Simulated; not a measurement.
A plane-wave DFT run (scalar-relativistic PAW potentials unless the input names others): input and command.

```yaml
crystal:
  lattice:
    - [0.0, -2.189864095, -2.189864095]
    - [0.0, 2.189864095, -2.189864095]
    - [4.37972819, 0.0, 0.0]
  atoms:
    - { symbol: Si, position: [0.4315025986, 0.5684974014, 0.5] }
    - { symbol: Si, position: [0.0684974014, -0.0684974014, 0.0] }
    - { symbol: C, position: [0.9549713705, 0.4549713705, 0.25] }
    - { symbol: C, position: [0.5450286295, 0.0450286295, 0.75] }
basis:
  ecutwfc: "50 eV"
kpoints:
  mp_grid: { grid: [10, 10, 6] }
hamiltonian:
  xc: pbe
scf:
  occupations: { method: gaussian, width: 0.05 }
  max_iter: 100
output:
  forces: true
  eigenvalues: true
  stress: true
```

```bash
dft run input.yaml --threads 2 --pin off --max-ram 5120MiB --backend cpu --events-out ev --progress --plain --runs-dir out
```

Abridged log:
```
Basis set: ecut = 50 eV, 37 PW (Γ), exchange–correlation on 16×16×24 points (8 copies of the dense FFT grid, shifted against one another)
Bands: 12, of which v1, the nominal top of the filled ones, is band 8 counted from 1 (7 counted from 0)
Symmetry: 4 space group operations
k-points: 124 of 600 (time reversal used)
SCF iter   1: F=—  HF=-1743.437297 eV  |F-HF|=—  |Δ(HF+E_count)|=         —  Δρ=2.20e-1  dr2=2.22e1  ethr=1.77e-3  ⟨swp⟩=1.0  Hψ=4194  notcnv=0
SCF iter   2: F=—  HF=-1735.902235 eV  |F-HF|=—  |Δ(HF+E_count)|=    7.54e0  Δρ=1.33e-1  dr2=7.85e0  ethr=1.77e-3  ⟨swp⟩=2.0  Hψ=3966  notcnv=0  defer=3
SCF iter   3: F=—  HF=-1731.505616 eV  |F-HF|=—  |Δ(HF+E_count)|=    4.40e0  Δρ=5.44e-3  dr2=1.45e-2  ethr=1.77e-3  ⟨swp⟩=3.3  Hψ=3709  notcnv=0  defer=3
SCF iter   4: F=—  HF=-1731.504193 eV  |F-HF|=—  |Δ(HF+E_count)|=   1.42e-3  Δρ=1.04e-3  dr2=7.16e-4  ethr=9.04e-5  ⟨swp⟩=2.4  Hψ=3143  notcnv=0
SCF iter   5: F=—  HF=-1731.504340 eV  |F-HF|=—  |Δ(HF+E_count)|=   1.48e-4  Δρ=1.24e-4  dr2=6.36e-6  ethr=4.47e-6  ⟨swp⟩=2.4  Hψ=2367  notcnv=0
SCF iter   6: F=—  HF=-1731.464394 eV  |F-HF|=—  |Δ(HF+E_count)|=   3.99e-2  Δρ=2.88e-4  dr2=3.32e-5  ethr=3.97e-8  ⟨swp⟩=3.0  Hψ=3157  notcnv=0
SCF iter   7: F=—  HF=-1731.464393 eV  |F-HF|=—  |Δ(HF+E_count)|=   1.47e-6  Δρ=2.66e-4  dr2=2.83e-5  ethr=3.97e-8  ⟨swp⟩=1.0  Hψ=1488  notcnv=0
SCF iter   8: F=—  HF=-1731.464385 eV  |F-HF|=—  |Δ(HF+E_count)|=   7.59e-6  Δρ=6.88e-5  dr2=1.85e-6  ethr=3.97e-8  ⟨swp⟩=2.4  Hψ=2465  notcnv=0
SCF iter   9: F=-1731.464385 eV  HF=-1731.464385 eV  |F-HF|=5.29e-9  |Δ(HF+E_count)|=   4.98e-7  Δρ=6.11e-6  dr2=1.45e-8  ethr=6.25e-10  ⟨swp⟩=3.6  Hψ=6796  notcnv=0
SCF 1 converged in 9 iterations: F = -1731.464385 eV  dr2 = 1.45e-8
SCF converged after 9 iterations
Free energy (F): -1731.464385 eV
Harris-Foulkes:  -1731.464385 eV  (|F-HF|=5.29e-9)
Internal energy: -1731.463658 eV  (E = F + TS)
E sigma→0 (E₀):  -1731.464022 eV
Entropy (-TS):   -0.000727 eV (-0.182 meV/atom)
Fermi energy:    12.142338 eV
--- Forces (eV/Å), atoms counted from 1 ---
  atom   1  Si     0.00000000    -3.75272478     0.00000000
  atom   2  Si     0.00000000     3.75272478     0.00000000
  atom   3  C      0.00000000     0.00000000     4.99854862
  atom   4  C      0.00000000     0.00000000    -4.99854862
--- Stress (GPa, compression-positive) ---
       76.146162       0.000000       0.000000
        0.000000      60.652060       0.000000
        0.000000       0.000000      85.867714
  P = ⅓ Tr σ = 74.2220 GPa (742.220 kbar)
```

Q: Find the fault.

A: The fault is a cutoff far too low (basis.ecutwfc: 420 → "50 eV", the first being the value of the sound run). Setting it back cures it. The log, from which this was withheld above, says: «Warning: basis.ecutwfc = 50 eV is below the records' recommended 420 eV, and the density's cutoff is lower with it unless basis.ecutrho_ratio is high enough to keep the records' density cutoff: compare with a run at a higher cutoff» The run converged all the same, with an energy at zero smearing 10.4 eV/atom above the reference's, pressure 74.22 GPa, largest force 4.999 eV/Å, no gap on the mesh, so convergence alone doesn't show that an input is right. A reference run from the same start on usual settings converged with pressure -1.65 GPa, largest force 3.630 eV/Å, gap on the mesh 0.63 eV.

It took 2.9 s on 2 threads of Intel(R) Xeon(R) Processor @ 2.50GHz (Skylake/Cascade Lake), on a shared host, peak memory 0.27 GiB.